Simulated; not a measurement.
Here is a calculation.

input.yaml

```yaml
crystal:
  lattice:
    - [3.4333277683, 0.0, 0.0]
    - [-1.7166638842, 2.9733490669, 0.0]
    - [0.0, 0.0, 6.39995]
  atoms:
    - { symbol: Ta, position: [0.0, 0.0, 0.010597] }
    - { symbol: Se, position: [0.6666666667, 0.3333333333, 0.743908] }
    - { symbol: S, position: [0.3333333333, 0.6666666667, 0.245495] }
kpoints:
  mp_grid: { grid: [7, 7, 3] }
  band_path:
    path:
      - [0.0, 0.0, 0.0]
      - [0.5, 0.0, 0.0]
      - [0.3333333333, 0.3333333333, 0.0]
      - [0.0, 0.0, 0.0]
      - [0.0, 0.0, 0.5]
      - [0.5, 0.0, 0.5]
      - [0.3333333333, 0.3333333333, 0.5]
      - [0.0, 0.0, 0.5]
    npoints: 12
scf:
  occupations: { method: fermi_dirac, width: 0.05 }
hamiltonian:
  xc: pbesol
  pseudopotentials: { kind: all_electron, lapw: { basis_error: 0.002 } }
output:
  forces: true
  stress: true
  eigenvalues: true
```

Potentials or basis: all-electron LAPW, scalar-relativistic.

The run is started by

```console
$ dft run input.yaml --threads 2 --pin off --max-ram 8192MiB --backend cpu --events-out ev --progress --plain --runs-dir out
```

(1) Estimate the pressure.

(2) What does it give for the band gap along the path?

(3) Predict the largest force.

Answers

(1) -4.4 GPa.

(2) none (metal or under the smearing width).

(3) 0.392 eV/Å.

Caveat: the k mesh is thin for a metal, which can move the energy by tens of meV per atom; spin-orbit coupling is left out, which moves the levels of the heavy elements; this functional lacks dispersion, which binds the layers, so the pressure and a relaxed spacing across them are unreliable.

The PBEsol band structure behind this (3 atoms in its input) took 28 s of wall time on 2 threads of Arm Neoverse V1, with a peak memory of 0.36 GiB. The host was shared with other jobs. The program was a development build.
